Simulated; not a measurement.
A plane-wave DFT run (scalar-relativistic PAW potentials unless the input names others): input and command.

```yaml
crystal:
  lattice:
    - [3.0192392011, 1.7431585655, 2.4210551]
    - [-3.0192392011, 1.7431585655, 2.4210551]
    - [0.0, -3.486317131, 2.4210551001]
  atoms:
    - { symbol: Ni, position: [0.0, 0.2477820778, 0.7522179222] }
    - { symbol: Ni, position: [0.7522179222, 0.0, 0.2477820778] }
    - { symbol: Ni, position: [0.2477820778, 0.7522179222, 0.0] }
    - { symbol: Se, position: [0.2576470572, 0.2576470572, 0.2576470572] }
    - { symbol: Se, position: [0.7423529428, 0.7423529428, 0.7423529428] }
basis:
  ecutwfc: 420
kpoints:
  mp_grid: { grid: [12, 12, 12] }
hamiltonian:
  xc: pbe
scf:
  occupations: { method: gaussian, width: 0.1 }
  initial_density: { chi_scale: 0.3 }
output:
  forces: true
  eigenvalues: true
  stress: true
```

```bash
dft run input.yaml --threads 1 --pin off --max-ram 2560MiB --backend cpu --events-out ev --progress --plain --runs-dir out
```

Abridged log:
```
Pseudopotentials: kind: paw
Pseudopotential: Ni, paw, valence charge 18, recommended cutoff 420 eV (normal)
Pseudopotential: Se, paw, valence charge 16, recommended cutoff 420 eV (normal)
Functional definition: PBE
Crystal: 5 atoms, lattice volume = 76.452 Å³
Basis set: ecut = 420 eV, 1485 PW (Γ), exchange–correlation on 60×60×60 points (8 copies of the dense FFT grid, shifted against one another)
Bands: 52, of which v1, the nominal top of the filled ones, is band 43 counted from 1 (42 counted from 0)
Symmetry: 6 space group operations
Space group: R32 (ITA 155), of the structure as read, at distance tolerance 4.2e-5 Å
k-points: 189 of 1728 (time reversal used)
Initial density: superposition of atomic densities (chi_scale 0.3, normalization cell, long waves kept (reshape's long-wave potential 0.01 eV rms))
Initial wavefunctions: pseudopotential atomic-orbital guess
Functional: x = pbe(κ = 0.804, μ = 0.21951497), c = pbe(β = 0.06672455)
SCF iter   1: F=—  HF=-28509.115610 eV  |F-HF|=—  |Δ(HF+E_count)|=         —  Δρ=5.38e-1  dr2=2.05e2  ethr=3.10e-3  ⟨swp⟩=5.5  Hψ=32280  notcnv=0  defer=60
SCF iter   2: F=—  HF=-28472.502452 eV  |F-HF|=—  |Δ(HF+E_count)|=    3.66e1  Δρ=3.01e-1  dr2=2.88e1  ethr=3.10e-3  ⟨swp⟩=5.0  Hψ=33348  notcnv=0  defer=526
SCF iter   3: F=—  HF=-28463.392038 eV  |F-HF|=—  |Δ(HF+E_count)|=    9.11e0  Δρ=1.18e-1  dr2=2.02e1  ethr=3.10e-3  ⟨swp⟩=4.4  Hψ=27618  notcnv=0  defer=503
SCF iter   4: F=—  HF=-28459.620695 eV  |F-HF|=—  |Δ(HF+E_count)|=    3.77e0  Δρ=1.51e-1  dr2=1.03e1  ethr=3.10e-3  ⟨swp⟩=3.7  Hψ=19842  notcnv=0  defer=488
SCF iter   5: F=—  HF=-28458.912587 eV  |F-HF|=—  |Δ(HF+E_count)|=   7.08e-1  Δρ=5.11e-2  dr2=1.05e0  ethr=3.10e-3  ⟨swp⟩=3.6  Hψ=18008  notcnv=0  defer=457
SCF iter   6: F=—  HF=-28458.886619 eV  |F-HF|=—  |Δ(HF+E_count)|=   2.60e-2  Δρ=4.22e-2  dr2=1.48e0  ethr=1.22e-3  ⟨swp⟩=3.0  Hψ=19147  notcnv=0  defer=457
SCF iter   7: F=—  HF=-28458.810086 eV  |F-HF|=—  |Δ(HF+E_count)|=   7.65e-2  Δρ=3.66e-2  dr2=1.04e0  ethr=1.22e-3  ⟨swp⟩=2.0  Hψ=12262  notcnv=0  defer=460
SCF iter   8: F=—  HF=-28458.692734 eV  |F-HF|=—  |Δ(HF+E_count)|=   1.17e-1  Δρ=2.31e-2  dr2=3.75e-1  ethr=1.21e-3  ⟨swp⟩=2.0  Hψ=10556  notcnv=0  defer=460
SCF iter   9: F=—  HF=-28458.642966 eV  |F-HF|=—  |Δ(HF+E_count)|=   4.98e-2  Δρ=6.85e-3  dr2=3.14e-2  ethr=4.36e-4  ⟨swp⟩=2.0  Hψ=10770  notcnv=0  defer=460
SCF iter  10: F=—  HF=-28458.639438 eV  |F-HF|=—  |Δ(HF+E_count)|=   3.53e-3  Δρ=2.83e-4  dr2=7.32e-5  ethr=3.65e-5  ⟨swp⟩=1.1  Hψ=11298  notcnv=0  defer=457
SCF iter  11: F=—  HF=-28458.639495 eV  |F-HF|=—  |Δ(HF+E_count)|=   5.74e-5  Δρ=8.39e-5  dr2=5.99e-6  ethr=8.52e-8  ⟨swp⟩=2.0  Hψ=15190  notcnv=0  defer=457
SCF iter  12: F=—  HF=-28458.639498 eV  |F-HF|=—  |Δ(HF+E_count)|=   3.48e-6  Δρ=4.13e-5  dr2=1.43e-6  ethr=6.97e-9  ⟨swp⟩=2.0  Hψ=15307  notcnv=0  defer=457
SCF iter  13: F=—  HF=-28458.639499 eV  |F-HF|=—  |Δ(HF+E_count)|=   2.84e-8  Δρ=1.56e-5  dr2=1.52e-7  ethr=1.66e-9  ⟨swp⟩=2.0  Hψ=15226  notcnv=0  defer=457
SCF iter  14: F=-28458.639499 eV  HF=-28458.639499 eV  |F-HF|=4.76e-9  |Δ(HF+E_count)|=   2.25e-8  Δρ=4.59e-6  dr2=1.53e-8  ethr=1.16e-10  ⟨swp⟩=11.2  Hψ=46520  notcnv=0
SCF 1 converged in 14 iterations: F = -28458.639499 eV  dr2 = 1.53e-8
SCF converged after 14 iterations
Free energy (F): -28458.639499 eV
Harris-Foulkes:  -28458.639499 eV  (|F-HF|=4.76e-9)
Internal energy: -28458.628166 eV  (E = F + TS)
E sigma→0 (E₀):  -28458.633832 eV
Entropy (-TS):   -0.011333 eV (-2.267 meV/atom)
Fermi energy:    13.740752 eV
--- Forces (eV/Å), atoms counted from 1 ---
  atom   1  Ni     0.00054474    -0.00094352     0.00000000
  atom   2  Ni     0.00054474     0.00094352     0.00000000
  atom   3  Ni    -0.00108948     0.00000000     0.00000000
  atom   4  Se     0.00000000     0.00000000    -0.00210574
  atom   5  Se     0.00000000     0.00000000     0.00210574
--- Stress (GPa, compression-positive) ---
       -0.035137       0.000000       0.000000
        0.000000      -0.035137       0.000000
        0.000000       0.000000      -0.039393
  P = ⅓ Tr σ = -0.0366 GPa (-0.366 kbar)
```

Apart from outputs, empty bands and the relaxation, which only the reference makes, the input differs from a reference run on usual settings in scf.initial_density.chi_scale: not typed → 0.3. The reference, at the same geometry, ended its own course with pressure -0.04 GPa, largest force 0.002 eV/Å, no gap on the mesh. This run converged in 14 SCF iterations with an energy at zero smearing within 0.01 meV/atom of the reference's, pressure -0.04 GPa, largest force 0.002 eV/Å, no gap on the mesh.

The run took 97 s on 1 thread of Intel(R) Xeon(R) Platinum 8375C CPU @ 2.90GHz (Ice Lake), with other jobs on the host, peak memory 0.76 GiB.